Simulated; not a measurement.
Sr2SnO4: ¹¹⁹Sn Mössbauer parameters

Cell: a Materials Project structure (computed, not necessarily an observed phase), taken as it stands.

Space group Cmce (No. 64); a = 5.7240, b = 12.5671, c = 5.8137 Å.

```
site  Wyckoff  site symmetry       x       y       z
  Sr       8f            m..  0.5000  0.6469  0.5122
  Sn       4a          2/m..  0.5000  0.0000  0.5000
  O7       8f            m..  0.5000  0.8373  0.4529
 O11       8e            .2.  0.2500  0.9831  0.7500
```

One atom of each set is listed; the run and its k-mesh use a cell of 14 atoms with edges of 6.90, 6.90, 5.81 Å.

All values are calculated (DFT, r2SCAN, plane waves and PAW, scalar-relativistic, 500 eV cutoff, Γ-centred 4×4×4 k-points, Fermi–Dirac smearing 0.02 eV), not measured.

Isomer shifts (against SnO₂) follow from the electron density at the nucleus, δ = α(ρ − ρ₀), with α = 0.093 mm s⁻¹ a₀³ and ρ₀ = 183072.84 a₀⁻³ from a line fitted to 8 measured compounds at this level of theory (rms miss 0.14 mm/s). ΔE_Q = ½eQV_zz(1 + η²/3)^½ with Q = -0.132 b for the 23.9 keV state.

**Question.** Give the isomer shift and quadrupole splitting of each Sn site.

**Answer.** 

```json
{"site": "Sn", "atoms": "2", "first shell": "6 O at 2.05–2.06 Å", "ρ − ρ₀ (a₀⁻³)": "0.8", "δ (mm/s)": "0.07", "ΔE_Q (mm/s)": "0.60", "η": "0.21"}
```

The shift of Sn is typical of Sn(IV) in an ionic setting.

Without spin–orbit coupling (the program notes it for Sn) the gradients can shift by some per cent, and by up to a factor of two, as the program warns. With these PAW files V_zz is typically within 2 to 3 % of all-electron values, but misses above 10 % occur on Sn.

Hardware: 1 thread of Arm Neoverse V2 (aarch64; 8 cores open to the job, memory cap 2.5 GiB, no GPU), a shared host with a load of 0.7 a core. Wall time 60 s, CPU time 60 s, peak memory 1.1 GiB.
